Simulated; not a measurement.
Cu: frozen-core PAW against all-electron methods

```yaml
crystal:
  lattice:
    - [-1.44279, 1.44279, 1.37608]
    - [1.44279, -1.44279, 1.37608]
    - [1.44279, 1.44279, -1.37608]
  atoms:
    - { symbol: Cu, position: [0.00000, 0.00000, 0.00000] }
```

The cell is the one relaxed in the Materials Project (mp-998890), not relaxed further here; entries there can be hypothetical.

All numbers are computed: DFT, r2SCAN, PAW with the program's default frozen-core files, scalar-relativistic; DFT, r2SCAN, all-electron LAPW, scalar-relativistic.

For PAW: a Γ-centred 18×18×18 k mesh, Fermi–Dirac smearing of 0.05 eV, cutoff 500 eV, no spin polarisation; the PAW files were made with PBE, and the program remakes their frozen cores for this functional. LAPW targets a basis error of 1 meV/atom. The runs share mesh, smearing and spin set-up. Plane-wave (PAW) pressures include the program's estimate of the Pulay term.

Stress and pressure are positive in compression.

Levels count from the Fermi level.

PAW results:

| quantity | PAW |
| --- | --- |
| pressure (GPa) | 0.28 |
| stress xx (GPa) | 0.34 |
| stress zz (GPa) | 0.16 |
| highest filled level at M (eV) | -1.575 |
| lowest empty level at M (eV) | 8.111 |
| highest filled level at Z0 (eV) | -1.584 |
| lowest empty level at Z0 (eV) | 8.186 |
| highest filled level at X (eV) | -0.989 |
| lowest empty level at X (eV) | 4.387 |

Problem. What does LAPW (all electrons) give for the same quantities?

Solution. 
```tsv
quantity	LAPW
pressure (GPa)	0.20
stress xx (GPa)	0.26
stress zz (GPa)	0.08
highest filled level at M (eV)	-1.571
lowest empty level at M (eV)	8.130
highest filled level at Z0 (eV)	-1.580
lowest empty level at Z0 (eV)	8.205
highest filled level at X (eV)	-0.994
lowest empty level at X (eV)	4.388
```

Run times: of two timed runs behind this, the shorter needed 30 s of wall time and the longer 52 s, on one thread of AMD EPYC 7R43 (Zen 3). Launch command: `dft run input.yaml --threads 1 --pin off --max-ram 2048MiB --backend cpu --events-out ev --progress --plain --runs-dir out`. The hosts were shared, so the times are rough. The program was a development build.
